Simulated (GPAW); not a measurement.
# Ag (P6_3/mmc) in GPAW: notebook

One crystal, Ag, is run at these levels: PBEsol; tasks: relaxation of cell and atoms.

Everything below comes from runs of GPAW 26.7.0. Logs are shortened: lines on timing, memory, paths and dates and some standing lists are left out, and cuts for length are marked. The log counts tension as positive stress, the text compression.

## (1) The structure

Symmetry: P6_3/mmc, No. 194, hexagonal system. The conventional cell has a = 2.930 Å, b = 2.930 Å, c = 4.790 Å, α = 90.00°, β = 90.00°, γ = 120.00°. Ag (site symmetry -6m2) is surrounded by 12 Ag at 2.93 Å.

This isn't the form of Ag at room conditions, which is fcc.

## (2) Relaxation of cell and atoms, PBEsol, target pressure 5 GPa, at which the enthalpy is minimised

Input file run.py:

```python
from ase import Atoms
from ase.filters import FrechetCellFilter
from ase.io import write
from ase.optimize import BFGS
from ase.units import GPa
from gpaw import GPAW, PW, setup_paths

setup_paths.insert(0, '.')

atoms = Atoms(['Ag', 'Ag'],
              cell=[[2.93, 0.0, 0.0],
                    [-1.465, 2.5374544331, 0.0],
                    [0.0, 0.0, 4.79]],
              scaled_positions=[[0.6666666667, 0.3333333333, 0.75],
                                [0.3333333333, 0.6666666667, 0.25]],
              pbc=True)

calc = GPAW(mode=PW(600),
            xc='PBEsol',
            kpts={'size': (8, 8, 4), 'gamma': True},
            occupations={'name': 'fermi-dirac', 'width': 0.05},
            nbands=31,
            convergence={'density': 1e-05, 'forces': 0.0001},
            maxiter=150,
            txt='gpaw.txt')
atoms.calc = calc
opt = BFGS(FrechetCellFilter(atoms, scalar_pressure=5 * GPa), trajectory='relax.traj', logfile='-')
done = opt.run(fmax=0.02, steps=60)
calc.write('gs.gpw')
write('result.traj', atoms)
print('Converged:', done)
print('Cell:', atoms.cell.cellpar().round(4))
print('Volume:', round(atoms.get_volume(), 4))
print(atoms.get_scaled_positions().round(5))
```

Potentials or basis: PAW data sets generated in the run's folder for this functional, pw.

Run with:

```
> gpaw-setup -f PBEsol Ag
> OMP_NUM_THREADS=1 python run.py
```

gpaw.txt:

```text
__  _  _
 | _ |_)|_||  |
 |__||  | ||/\| - 26.7.0

Input parameters:
  mode=PW(ecut=600.0),
  convergence={'density': 1e-05, 'forces': 0.0001},
  kpts=MonkhorstPack(size=(8, 8, 4), gamma=True),
  maxiter=150,
  nbands=31,
  occupations=Occupations(name='fermi-dirac', width=0.05),
  xc=XC(name='PBEsol')

Diagonalizing LCAO Hamiltonian
Converting LCAO to pw mode

          Ag

        Ag

Atoms  # Å, Bohr magnetons
|   | symbol |         x |        y |        z |    initial magnetic moments |
|---|--------|-----------|----------|----------|-----------------------------|
| 0 |     Ag |  1.465000 | 0.845818 | 3.592500 | ( 0.0000,  0.0000,  0.0000) |
| 1 |     Ag | -0.000000 | 1.691636 | 1.197500 | ( 0.0000,  0.0000,  0.0000) |
[... 400 lines left out ...]
|         24 |        28.236 |     0.000 |
|         25 |        28.236 |     0.000 |
|        ... |               |           |
|         30 |        33.228 |     0.000 |

No gap
No difference between direct/indirect transitions

Stress tensor  # eV/Ang^3
|         x |         y |        z |
|-----------|-----------|----------|
|  0.019858 | -0.000000 | 0.000000 |
| -0.000000 |  0.019858 | 0.000000 |
|  0.000000 |  0.000000 | 0.028224 |

Forces  # eV/Ang
|       x |       y |        z |
|---------|---------|----------|
| 0.00000 | 0.00000 | -0.00004 |  # Ag   0
| 0.00000 | 0.00000 |  0.00004 |  # Ag   1

Interpolating wave functions to new cell

          Ag

        Ag

Atoms  # Å, Bohr magnetons
|   | symbol |         x |        y |        z |    initial magnetic moments |
|---|--------|-----------|----------|----------|-----------------------------|
| 0 |     Ag |  1.413421 | 0.816039 | 3.446646 | ( 0.0000,  0.0000,  0.0000) |
| 1 |     Ag | -0.000000 | 1.632078 | 1.148885 | ( 0.0000,  0.0000,  0.0000) |

Unit cell  # Å
| periodic |         x |        y |         z |  lengths |     angles |
|----------|-----------|----------|-----------|----------|------------|
|      yes |  2.826843 | 0.000000 | -0.000000 | 2.826843 |  90.000000 |
|      yes | -1.413421 | 2.448118 | -0.000000 | 2.826843 |  90.000000 |
|      yes | -0.000000 | 0.000000 |  4.595532 | 4.595532 | 120.000000 |

Number of symmetries: 12
Symmetry operations  # r_c * U_cc + t_c -> r_c
|    | kind |            matrix            |
|----|------|------------------------------|
|  0 |  σ   |  1, 1, 0,  0,-1, 0,  0, 0, 1 |
|  1 |  S6  |  1, 1, 0, -1, 0, 0,  0, 0,-1 |
|  2 |  E   |  1, 0, 0,  0, 1, 0,  0, 0, 1 |
|  3 |  C2  |  1, 0, 0, -1,-1, 0,  0, 0,-1 |
|  4 |  C2  |  0, 1, 0,  1, 0, 0,  0, 0,-1 |
|  5 |  C3  |  0, 1, 0, -1,-1, 0,  0, 0, 1 |
|  6 |  S6  |  0,-1, 0,  1, 1, 0,  0, 0,-1 |
|  7 |  σ   |  0,-1, 0, -1, 0, 0,  0, 0, 1 |
|  8 |  σ   | -1, 0, 0,  1, 1, 0,  0, 0, 1 |
|  9 |  i   | -1, 0, 0,  0,-1, 0,  0, 0,-1 |
| 10 |  C3  | -1,-1, 0,  1, 0, 0,  0, 0, 1 |
| 11 |  C2  | -1,-1, 0,  0, 1, 0,  0, 0,-1 |
[... 110 lines left out ...]
SCF iterations
|iter     | |      energy | eigst |  dens |force |
|---------|-|-------------|-------|-------|------|
|iter:   1| |   -7.548085 | -0.94 |       |      |
|iter:   2| |   -7.349956 | -3.81 | -1.25 |      |
|iter:   3| |   -6.807077 | -2.92 | -1.31 |      |
|iter:   4| |   -6.814988 | -3.69 | -2.20 |      |
|iter:   5| |   -6.821405c| -3.45 | -2.47 |      |
|iter:   6| |   -6.821424c| -6.19 | -3.43 |      |
|iter:   7| |   -6.821419c| -6.45 | -3.70 |      |
|iter:   8| |   -6.821419c| -8.41c| -4.69 |      |
|iter:   9| |   -6.821419c| -8.09c| -5.22c|      |
|iter:  10| |   -6.821419c| -9.19c| -6.33c|-3.84 |
|iter:  11| |   -6.821419c|-10.26c| -6.69c|-4.22c|

Converged in 11 steps
Energy contributions relative to reference atoms: (reference = -289057.935154)

Energy contributions:
  Kinetic:           0.086328
  Coulomb:          -1.616585
  Zero:              0.350795
  External:          0.000000
  Xc:               -5.636427
  Entropy:          -0.011058
  Spinorbit:         0.000000
  ----------------------------
  Free energy:      -6.826947
  Extrapolated:     -6.821419
[... 50 lines left out ...]
Atoms  # Å, Bohr magnetons
|   | symbol |         x |        y |        z |    initial magnetic moments |
|---|--------|-----------|----------|----------|-----------------------------|
| 0 |     Ag |  1.420786 | 0.820291 | 3.464746 | ( 0.0000,  0.0000,  0.0000) |
| 1 |     Ag | -0.000000 | 1.640583 | 1.154917 | ( 0.0000,  0.0000,  0.0000) |

Unit cell  # Å
| periodic |         x |         y |         z |  lengths |     angles |
|----------|-----------|-----------|-----------|----------|------------|
|      yes |  2.841573 | -0.000000 |  0.000000 | 2.841573 |  90.000000 |
|      yes | -1.420786 |  2.460874 | -0.000000 | 2.841573 |  90.000000 |
|      yes | -0.000000 | -0.000000 |  4.619663 | 4.619663 | 120.000000 |

Number of symmetries: 12
Symmetry operations  # r_c * U_cc + t_c -> r_c
|    | kind |            matrix            |
|----|------|------------------------------|
|  0 |  σ   |  1, 1, 0,  0,-1, 0,  0, 0, 1 |
|  1 |  S6  |  1, 1, 0, -1, 0, 0,  0, 0,-1 |
|  2 |  E   |  1, 0, 0,  0, 1, 0,  0, 0, 1 |
|  3 |  C2  |  1, 0, 0, -1,-1, 0,  0, 0,-1 |
|  4 |  C2  |  0, 1, 0,  1, 0, 0,  0, 0,-1 |
|  5 |  C3  |  0, 1, 0, -1,-1, 0,  0, 0, 1 |
|  6 |  S6  |  0,-1, 0,  1, 1, 0,  0, 0,-1 |
|  7 |  σ   |  0,-1, 0, -1, 0, 0,  0, 0, 1 |
|  8 |  σ   | -1, 0, 0,  1, 1, 0,  0, 0, 1 |
|  9 |  i   | -1, 0, 0,  0,-1, 0,  0, 0,-1 |
| 10 |  C3  | -1,-1, 0,  1, 0, 0,  0, 0, 1 |
| 11 |  C2  | -1,-1, 0,  0, 1, 0,  0, 0,-1 |
[... 382 lines left out ...]
Stress tensor  # eV/Ang^3
|         x |         y |         z |
|-----------|-----------|-----------|
| -0.033083 |  0.000000 |  0.000000 |
|  0.000000 | -0.033083 | -0.000000 |
|  0.000000 | -0.000000 | -0.027374 |

Forces  # eV/Ang
|       x |        y |        z |
|---------|----------|----------|
| 0.00000 |  0.00000 |  0.00002 |  # Ag   0
| 0.00000 | -0.00000 | -0.00002 |  # Ag   1

Interpolating wave functions to new cell

          Ag

        Ag

Atoms  # Å, Bohr magnetons
|   | symbol |         x |        y |        z |    initial magnetic moments |
|---|--------|-----------|----------|----------|-----------------------------|
| 0 |     Ag |  1.420781 | 0.820288 | 3.454136 | ( 0.0000,  0.0000,  0.0000) |
| 1 |     Ag | -0.000000 | 1.640577 | 1.151379 | ( 0.0000,  0.0000,  0.0000) |

Unit cell  # Å
| periodic |         x |         y |         z |  lengths |     angles |
|----------|-----------|-----------|-----------|----------|------------|
|      yes |  2.841562 | -0.000000 | -0.000000 | 2.841562 |  90.000000 |
|      yes | -1.420781 |  2.460865 |  0.000000 | 2.841562 |  90.000000 |
|      yes |  0.000000 |  0.000000 |  4.605515 | 4.605515 | 120.000000 |

Number of symmetries: 12
Symmetry operations  # r_c * U_cc + t_c -> r_c
|    | kind |            matrix            |
|----|------|------------------------------|
|  0 |  σ   |  1, 1, 0,  0,-1, 0,  0, 0, 1 |
|  1 |  S6  |  1, 1, 0, -1, 0, 0,  0, 0,-1 |
|  2 |  E   |  1, 0, 0,  0, 1, 0,  0, 0, 1 |
|  3 |  C2  |  1, 0, 0, -1,-1, 0,  0, 0,-1 |
|  4 |  C2  |  0, 1, 0,  1, 0, 0,  0, 0,-1 |
|  5 |  C3  |  0, 1, 0, -1,-1, 0,  0, 0, 1 |
|  6 |  S6  |  0,-1, 0,  1, 1, 0,  0, 0,-1 |
|  7 |  σ   |  0,-1, 0, -1, 0, 0,  0, 0, 1 |
|  8 |  σ   | -1, 0, 0,  1, 1, 0,  0, 0, 1 |
|  9 |  i   | -1, 0, 0,  0,-1, 0,  0, 0,-1 |
| 10 |  C3  | -1,-1, 0,  1, 0, 0,  0, 0, 1 |
| 11 |  C2  | -1,-1, 0,  0, 1, 0,  0, 0,-1 |
[... 167 lines left out ...]
Stress tensor  # eV/Ang^3
|         x |         y |         z |
|-----------|-----------|-----------|
| -0.034094 |  0.000000 |  0.000000 |
|  0.000000 | -0.034094 | -0.000000 |
|  0.000000 | -0.000000 | -0.029742 |

Forces  # eV/Ang
|        x |       y |        z |
|----------|---------|----------|
|  0.00000 | 0.00000 |  0.00002 |  # Ag   0
| -0.00000 | 0.00000 | -0.00002 |  # Ag   1

Interpolating wave functions to new cell

          Ag

        Ag

Atoms  # Å, Bohr magnetons
|   | symbol |         x |        y |        z |    initial magnetic moments |
|---|--------|-----------|----------|----------|-----------------------------|
| 0 |     Ag |  1.422362 | 0.821201 | 3.444413 | ( 0.0000,  0.0000,  0.0000) |
| 1 |     Ag | -0.000000 | 1.642402 | 1.148137 | ( 0.0000,  0.0000,  0.0000) |

Unit cell  # Å
| periodic |         x |         y |        z |  lengths |     angles |
|----------|-----------|-----------|----------|----------|------------|
|      yes |  2.844723 | -0.000000 | 0.000000 | 2.844723 |  90.000000 |
|      yes | -1.422362 |  2.463603 | 0.000000 | 2.844723 |  90.000000 |
|      yes |  0.000000 | -0.000000 | 4.592550 | 4.592550 | 120.000000 |

Number of symmetries: 12
Symmetry operations  # r_c * U_cc + t_c -> r_c
|    | kind |            matrix            |
|----|------|------------------------------|
|  0 |  σ   |  1, 1, 0,  0,-1, 0,  0, 0, 1 |
|  1 |  S6  |  1, 1, 0, -1, 0, 0,  0, 0,-1 |
|  2 |  E   |  1, 0, 0,  0, 1, 0,  0, 0, 1 |
|  3 |  C2  |  1, 0, 0, -1,-1, 0,  0, 0,-1 |
|  4 |  C2  |  0, 1, 0,  1, 0, 0,  0, 0,-1 |
|  5 |  C3  |  0, 1, 0, -1,-1, 0,  0, 0, 1 |
|  6 |  S6  |  0,-1, 0,  1, 1, 0,  0, 0,-1 |
|  7 |  σ   |  0,-1, 0, -1, 0, 0,  0, 0, 1 |
|  8 |  σ   | -1, 0, 0,  1, 1, 0,  0, 0, 1 |
|  9 |  i   | -1, 0, 0,  0,-1, 0,  0, 0,-1 |
| 10 |  C3  | -1,-1, 0,  1, 0, 0,  0, 0, 1 |
| 11 |  C2  | -1,-1, 0,  0, 1, 0,  0, 0,-1 |
[... 186 lines left out ...]
Atoms  # Å, Bohr magnetons
|   | symbol |         x |        y |        z |    initial magnetic moments |
|---|--------|-----------|----------|----------|-----------------------------|
| 0 |     Ag |  1.424953 | 0.822697 | 3.434839 | ( 0.0000,  0.0000,  0.0000) |
| 1 |     Ag | -0.000000 | 1.645394 | 1.144944 | ( 0.0000,  0.0000,  0.0000) |

Unit cell  # Å
| periodic |         x |        y |         z |  lengths |     angles |
|----------|-----------|----------|-----------|----------|------------|
|      yes |  2.849906 | 0.000000 | -0.000000 | 2.849906 |  90.000000 |
|      yes | -1.424953 | 2.468091 |  0.000000 | 2.849906 |  90.000000 |
|      yes |  0.000000 | 0.000000 |  4.579783 | 4.579783 | 120.000000 |

Number of symmetries: 12
Symmetry operations  # r_c * U_cc + t_c -> r_c
|    | kind |            matrix            |
|----|------|------------------------------|
|  0 |  σ   |  1, 1, 0,  0,-1, 0,  0, 0, 1 |
|  1 |  S6  |  1, 1, 0, -1, 0, 0,  0, 0,-1 |
|  2 |  E   |  1, 0, 0,  0, 1, 0,  0, 0, 1 |
|  3 |  C2  |  1, 0, 0, -1,-1, 0,  0, 0,-1 |
|  4 |  C2  |  0, 1, 0,  1, 0, 0,  0, 0,-1 |
|  5 |  C3  |  0, 1, 0, -1,-1, 0,  0, 0, 1 |
|  6 |  S6  |  0,-1, 0,  1, 1, 0,  0, 0,-1 |
|  7 |  σ   |  0,-1, 0, -1, 0, 0,  0, 0, 1 |
|  8 |  σ   | -1, 0, 0,  1, 1, 0,  0, 0, 1 |
|  9 |  i   | -1, 0, 0,  0,-1, 0,  0, 0,-1 |
| 10 |  C3  | -1,-1, 0,  1, 0, 0,  0, 0, 1 |
| 11 |  C2  | -1,-1, 0,  0, 1, 0,  0, 0,-1 |
[... 167 lines left out ...]
Stress tensor  # eV/Ang^3
|         x |         y |         z |
|-----------|-----------|-----------|
| -0.032700 | -0.000000 |  0.000000 |
| -0.000000 | -0.032700 |  0.000000 |
|  0.000000 |  0.000000 | -0.031911 |

Forces  # eV/Ang
|       x |        y |        z |
|---------|----------|----------|
| 0.00000 |  0.00000 | -0.00003 |  # Ag   0
| 0.00000 | -0.00000 |  0.00003 |  # Ag   1

Interpolating wave functions to new cell

          Ag

        Ag

Atoms  # Å, Bohr magnetons
|   | symbol |         x |        y |        z |    initial magnetic moments |
|---|--------|-----------|----------|----------|-----------------------------|
| 0 |     Ag |  1.426590 | 0.823642 | 3.430590 | ( 0.0000,  0.0000,  0.0000) |
| 1 |     Ag | -0.000000 | 1.647284 | 1.143528 | ( 0.0000,  0.0000,  0.0000) |
[... 198 lines left out ...]
Forces  # eV/Ang
|        x |        y |        z |
|----------|----------|----------|
| -0.00000 | -0.00000 | -0.00002 |  # Ag   0
|  0.00000 |  0.00000 |  0.00002 |  # Ag   1

# Writing to gs.gpw (mode='')
```

Wall time 3.3 min (1 thread of Arm Neoverse V1, shared host); peak memory 0.32 GiB.

What came out:

| Item | Value |
| --- | --- |
| Free energy | -6.8444 eV |
| Relaxed volume | 16.12 Å³/atom |
| Relaxed cell | a = 2.853 Å, b = 2.853 Å, c = 4.574 Å, α = 90.00°, β = 90.00°, γ = 120.00° |
| Space group after relaxing (to 0.05 Å) | P6_3/mmc (No. 194) |
| Energy change on relaxing (the enthalpy is what falls) | -11.4 meV/atom |
| Ionic steps | 9 |
| Pressure after relaxing | 5.0 GPa |
| Band gap on the k mesh | none (metal or under the smearing width) |

The path:
| step | energy change (eV) | largest force (eV/Å) | pressure (GPa) | volume (Å³) |
| --- | --- | --- | --- | --- |
| 1 | 0.0000 | 0.0000 | -5.93 | 35.61 |
| 2 | -0.0276 | 0.0000 | -3.63 | 34.70 |
| 3 | -0.0051 | 0.0000 | 7.10 | 31.80 |
| 4 | -0.0237 | 0.0000 | 4.79 | 32.30 |
| 5 | -0.0223 | 0.0000 | 5.00 | 32.26 |
| 6 | -0.0209 | 0.0000 | 5.23 | 32.20 |
| 7 | -0.0205 | 0.0000 | 5.32 | 32.19 |
| 8 | -0.0216 | 0.0000 | 5.20 | 32.21 |
| 9 | -0.0228 | 0.0000 | 5.05 | 32.25 |

Final structure:
```yaml
crystal:
  lattice:
    - [2.85318, 0.00000, 0.00000]
    - [-1.42659, 2.47093, 0.00000]
    - [0.00000, 0.00000, 4.57412]
  atoms:
    - { symbol: Ag, position: [0.66667, 0.33333, 0.75000] }
    - { symbol: Ag, position: [0.33333, 0.66667, 0.25000] }
```

Caveat: the real-space grid changes only in steps as the cell moves.

## (3) Relaxation of cell and atoms, PBEsol, target pressure 10 GPa, at which the enthalpy is minimised

run.py: that of step 2 with these lines changed.

```diff
@@ -26,3 +26,3 @@
 atoms.calc = calc
-opt = BFGS(FrechetCellFilter(atoms, scalar_pressure=5 * GPa), trajectory='relax.traj', logfile='-')
+opt = BFGS(FrechetCellFilter(atoms, scalar_pressure=10 * GPa), trajectory='relax.traj', logfile='-')
 done = opt.run(fmax=0.02, steps=60)
```

Potentials or basis: PAW data sets generated in the run's folder for this functional, pw.

Run with:

```
> gpaw-setup -f PBEsol Ag
> OMP_NUM_THREADS=1 python run.py
```

Run time: 2.8 min. Hardware: 1 thread of Arm Neoverse V1, shared host; peak memory 0.3 GiB.

The run converged. Its results:

```
Free energy                                            : -6.7965 eV
Relaxed volume                                         : 15.61 Å³/atom
Relaxed cell                                           : a = 2.822 Å, b = 2.822 Å, c = 4.527 Å, α = 90.00°, β = 90.00°, γ = 120.00°
Space group after relaxing (to 0.05 Å)                 : P6_3/mmc (No. 194)
Energy change on relaxing (the enthalpy is what falls) : +12.8 meV/atom
Ionic steps                                            : 9
Pressure after relaxing                                : 10.1 GPa
Band gap on the k mesh                                 : none (metal or under the smearing width)
```

The path:
| step | energy change (eV) | largest force (eV/Å) | pressure (GPa) | volume (Å³) |
| --- | --- | --- | --- | --- |
| 1 | 0.0000 | 0.0000 | -5.93 | 35.61 |
| 2 | -0.0353 | 0.0001 | -2.45 | 34.29 |
| 3 | 0.0773 | 0.0000 | 13.95 | 30.54 |
| 4 | 0.0198 | 0.0000 | 9.50 | 31.33 |
| 5 | 0.0253 | 0.0000 | 9.99 | 31.24 |
| 6 | 0.0271 | 0.0000 | 10.15 | 31.21 |
| 7 | 0.0291 | 0.0000 | 10.34 | 31.17 |
| 8 | 0.0280 | 0.0000 | 10.27 | 31.18 |
| 9 | 0.0255 | 0.0001 | 10.08 | 31.22 |

Final structure:
```xyz
2
Lattice="2.8219 0.0000 0.0000 -1.4109 2.4438 0.0000 0.0000 0.0000 4.5271" Properties=species:S:1:pos:R:3 pbc="T T T"
Ag    1.4109    0.8146    3.3953
Ag    0.0000    1.6292    1.1318
```

Levels at points of the mesh, in eV from the Fermi level:
| k point | band 15 | band 16 | band 17 | band 18 | band 19 | band 20 |
| --- | --- | --- | --- | --- | --- | --- |
| (0.00, 0.00, 0.00) | -4.23 | -2.95 | -2.95 | -0.46 | 4.52 | 16.00 |
| (0.00, 0.00, 0.50) | -3.31 | -3.31 | -3.31 | -3.31 | 12.38 | 12.38 |
| (0.50, 0.50, 0.00) | -2.68 | -2.64 | 0.16 | 1.84 | 7.53 | 7.77 |
| (0.50, 0.50, 0.50) | -2.71 | -2.71 | 0.70 | 0.70 | 5.24 | 5.24 |

Caveat: the real-space grid changes only in steps as the cell moves.
